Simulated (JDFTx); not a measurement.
## SnSb under changes of volume

One of the cells (28.793 Å³/atom); the others are scaled copies at fixed shape and fractional positions:

```
Sb Sn
1.0
     0.00000    3.06500    3.06500
     3.06500    0.00000    3.06500
     3.06500    3.06500    0.00000
Sb Sn
1 1
Direct
  0.50000 0.50000 0.50000
  0.00000 0.00000 0.00000
```

Measurements of this composition are mostly on another form, of space group No. 166.

- Program: JDFTx 1.7.0 (patched build)
- Functional: PBE
- Potentials or basis: PseudoDojo-SR-PBE-0.5-standard
- Cutoff: 1088 eV
- Density cutoff: 4354 eV
- k mesh: 8 × 8 × 8
- Occupations: fermi-dirac, width 0.05 eV
- Spin: no spin polarisation

| volume (Å³/atom) | energy over the lowest point (meV/atom) | pressure (GPa) |
| --- | --- | --- |
| 27.066 | 42.46 | 5.8 |
| 27.642 | 24.40 | 4.2 |
| 28.217 | ? | ? |
| 28.793 | 3.76 | 1.6 |
| 29.369 | 0.03 | 0.5 |
| 29.945 | 0.00 | -0.5 |
| 30.521 | 3.25 | -1.4 |

Task: What does the run at 28.217 Å³/atom give?

Result: Energy over the lowest point 11.70 meV/atom; pressure 2.8 GPa.

Worked out: A Birch-Murnaghan fit of order 3 (a polynomial in V^(-2/3)) to the other rows has its minimum at 29.66 Å³/atom with B0 = V·E''(V) = 50 GPa and B' = 5.3. It gives 11.72 meV/atom at 28.217 Å³/atom, against the run's 11.70, and -dE/dV = 2.8 GPa, against 2.8.

Energies are extrapolated to zero smearing.

Cost: 7 timed runs behind this (PBE equation of state; inputs of 2 atoms) needed 2.6 to 2.7 min of wall time each (median 2.6 min), on one thread of Arm Neoverse V2. Launch command: `jdftx -c 1 -i SnSb.in -o SnSb.out`. The hosts were shared with other jobs.
